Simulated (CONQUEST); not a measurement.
Crystal: KNbO3.

```
CELL_PARAMETERS angstrom
4.02918 0.00000 0.00000
0.00000 4.02918 0.00000
0.00000 0.00000 4.02918
ATOMIC_POSITIONS crystal
Nb 0.51247 0.49171 0.50158
K 0.99458 0.00732 0.99452
O 0.00112 0.49923 0.49539
O 0.50695 0.00003 0.51463
O 0.50330 0.50186 0.00011
```

The cell comes from a database or a generator and needn't be the stable form of this composition.

The cell isn't the ideal one: atoms moved at random, drawn with an rms of 0.05 Å.

Base run:

```yaml
Program: CONQUEST 1.3
Functional: PBE
Potentials_or_basis: PseudoDojo NC PBE, DZP, multi-site functions of range 6.5 bohr, grid cutoff 150 Ha
k_mesh: 7 × 7 × 7
Occupations: fermi-dirac, width 0.05 eV
Spin: no spin polarisation
```

Its results: band gap on the k mesh 1.43 eV, indirect (least direct gap 1.91 eV); pressure 4.0 GPa; largest force 0.310 eV/Å.

Question: After a change of settings the same cell gave: band gap on the k mesh 0.58 eV, indirect (least direct gap 0.98 eV); pressure 6.1 GPa; largest force 0.406 eV/Å. Which change was it?
A. potentials or basis from PseudoDojo NC PBE, DZP, multi-site functions of range 6.5 bohr, grid cutoff 150 Ha to PseudoDojo NC PBE, DZP, multi-site functions of range 12 bohr, grid cutoff 150 Ha
B. potentials or basis from PseudoDojo NC PBE, DZP, multi-site functions of range 6.5 bohr, grid cutoff 150 Ha to PseudoDojo NC PBE, DZP, multi-site functions of range 10 bohr, grid cutoff 150 Ha
C. potentials or basis from PseudoDojo NC PBE, DZP, multi-site functions of range 6.5 bohr, grid cutoff 150 Ha to PseudoDojo NC PBE, SZ, grid cutoff 150 Ha
D. potentials or basis from PseudoDojo NC PBE, DZP, multi-site functions of range 6.5 bohr, grid cutoff 150 Ha to PseudoDojo NC PBE, DZP, multi-site functions of range 8 bohr, grid cutoff 150 Ha

Answer: C.

Caveats: an odd mesh through Γ misses points on the zone boundary, where band edges often lie; the basis of atomic orbitals isn't converged, which shifts pressures, moduli and gaps; multi-site functions contract the basis, which raises the energy a little and makes forces and stress less exact (some runs); the atomic basis is small (some runs).

Timing: 7 timed runs behind this (PBE single point) took 57 s to 7 min of wall time each (median 3.9 min), on one thread of Intel Xeon Platinum 8488C (Sapphire Rapids). Launch command: `OMP_NUM_THREADS=1 Conquest`. The hosts were shared, so the times are rough.
